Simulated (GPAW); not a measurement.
## MnAu in GPAW: the effect of functional

MnAu:

```
Au Mn
1.0
     3.18872    0.00000    0.00000
     0.00000    3.18872    0.00000
     0.00000    0.00000    3.30986
Au Mn
1 1
Direct
  0.00000 0.00000 0.00000
  0.50000 0.50000 0.50000
```

The cell comes from a database or a generator and needn't be the stable form of this composition.

Alike in all runs:

| Item | Value |
| --- | --- |
| Program | GPAW 26.7.0 |
| Task | hyperfine couplings |
| Cutoff | 510 eV |
| Basis | pw |
| k mesh | 8 × 8 × 8 |
| Occupations | fermi-dirac, width 0.05 eV |
| Spin | collinear spin, ferromagnetic start |
| Starting moments | [0.0, 4.0] μB |

```tsv
functional	potentials or basis	pressure (GPa)	moment (μB)
LDA	the program's PAW data sets (release 1.2.1) made for this functional	-12.5	3.99
PBEsol	PAW data sets generated in the run's folder for this functional	-7.2	4.08
RPBE	the program's PAW data sets (release 1.2.1) made for this functional	?	?
AM05	PAW data sets generated in the run's folder for this functional	-7.3	4.10
WC	PAW data sets generated in the run's folder for this functional	-6.6	4.07
revPBE	the program's PAW data sets (release 1.2.1) made for this functional	1.9	4.11
BLYP	PAW data sets generated in the run's folder for this functional	5.2	3.99
```

Problem. What does the run with functional RPBE give?

Solution. Pressure 2.9 GPa; moment 4.12 μB.

Caveats: with these Cu and Au data sets, volumes or pressures lay over 1.5 % or 2 GPa off other programs in two to four cells of ten; the cutoff is short for stress and forces, so pressures can be off by a GPa or more; the dipolar part lacks the spin inside other atoms' spheres.

Runs at the PBE level aren't shown here.

Cost: 7 timed runs behind this (inputs of 2 atoms) needed 64 to 73 s of wall time each (median 69 s), on one thread of Arm Neoverse V2. The hosts were shared with other jobs, which can slow a run.
